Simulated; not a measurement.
The system is FeO (Wuestite).

```
Fe O
1.0
     1.51882    0.87689    2.51958
    -1.51882    0.87689    2.51958
     0.00000   -1.75378    2.51958
Fe O
1 1
Direct
  0.00000 0.00000 0.00000
  0.50000 0.50000 0.50000
```

Base run:

```yaml
Program: an electronic-structure code
Functional: PBEsol
Potentials_or_basis: all-electron LAPW, scalar-relativistic
Cutoff: 348 eV
Density_cutoff: 1391 eV
Basis_error_allowed: 0.001 eV/atom
k_mesh: 11 × 11 × 11
Occupations: fermi-dirac, width 0.05 eV
Spin: collinear spin, ferromagnetic start
Starting_moments: "[3.0, 0.0] μB"
```

Its results: pressure -9.5 GPa; net moment 4.00 μB per cell; site moments Fe +3.62; O +0.32 μB.

Problem. After a change of settings the same cell gave: pressure -1.3 GPa; net moment 4.00 μB per cell; site moments Fe +3.63; O +0.32 μB. Which change was it?
A. potentials or basis from all-electron LAPW, scalar-relativistic to all-electron PAW datasets made for the crystal
B. potentials or basis from all-electron LAPW, scalar-relativistic to all-electron LAPW, inner shells corrected to Dirac's equation
C. functional from PBEsol to PBE
D. potentials or basis from all-electron LAPW, scalar-relativistic to all-electron LAPW, non-relativistic

Solution. C.

PBE binds less tightly than PBEsol, so the same cell stands under more pressure.

Caveats: a cell with one magnetic atom can't hold antiferromagnetic order, which such compounds often take.

Not every run made on this cell is shown here.

Run times: 11 timed runs behind this (inputs of 2 atoms) took 18 s to 4.1 min of wall time each (median 26 s), on 2 threads of various Arm Neoverse and Intel Xeon processors. Of these: LDA band structure, 18 s; PBE band structure, 18 s; PBEsol band structure (3 runs), 21 to 25 s each. The times give a sense of scale, and aren't a controlled comparison. The hosts were shared, and the program was a development build.
